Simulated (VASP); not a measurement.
Ca3SnO:

```
CELL_PARAMETERS angstrom
4.83400 0.00000 0.00000
0.00000 4.83400 0.00000
0.00000 0.00000 4.83400
ATOMIC_POSITIONS crystal
Ca 0.00000 0.50000 0.50000
Ca 0.50000 0.00000 0.50000
Ca 0.50000 0.50000 0.00000
Sn 0.00000 0.00000 0.00000
O 0.50000 0.50000 0.50000
```

| Property | Result |
| --- | --- |
| Program | VASP 6.6.1 |
| Task | relaxation of cell and atoms |
| Functional | PBEsol |
| Potentials or basis | VASP PAW PBE potentials, release 64 (Ca_sv, Sn_d, O) |
| Cutoff | 600 eV |
| k mesh | 8 × 8 × 8 |
| Occupations | gaussian, width 0.03 eV |
| Spin | no spin polarisation |

At the start: pressure -1.9 GPa; volume 22.59 Å³/atom.

Task: Where does the relaxation end?

Result: Over 3 steps the energy falls by 4.5 meV/atom and the volume is 21.84 Å³/atom (-3.3 %); space group Pm-3m (No. 221, to 0.05 Å).

The path:
| step | energy change (eV) | largest force (eV/Å) | pressure (GPa) | volume (Å³) |
| --- | --- | --- | --- | --- |
| 1 | 0.0000 | 0.0000 | -1.88 | 112.96 |
| 2 | -0.0222 | 0.0000 | 0.30 | 108.68 |
| 3 | -0.0227 | 0.0000 | 0.00 | 109.20 |

Final structure:
```cif
data_structure
_symmetry_space_group_name_H-M 'P 1'
_symmetry_Int_Tables_number 1
_cell_length_a 4.7798
_cell_length_b 4.7798
_cell_length_c 4.7798
_cell_angle_alpha 90.000
_cell_angle_beta 90.000
_cell_angle_gamma 90.000
_cell_volume 109.20
loop_
_atom_site_label
_atom_site_type_symbol
_atom_site_fract_x
_atom_site_fract_y
_atom_site_fract_z
_atom_site_occupancy
Ca1 Ca 0.00000 0.50000 0.50000 1
Ca2 Ca 0.50000 0.00000 0.50000 1
Ca3 Ca 0.50000 0.50000 0.00000 1
Sn1 Sn 0.00000 0.00000 0.00000 1
O1 O 0.50000 0.50000 0.50000 1
```

Caveat: the PAW data sets were made with another functional, which shifts forces and pressure a little.

Cost: the PBEsol cell relaxation behind this (5 atoms in its input) took 2.7 min on one MPI rank of Intel Xeon 6975P-C (Granite Rapids). The command was `mpirun -np 1 vasp_std > vasp.out`. The host was shared with other jobs.
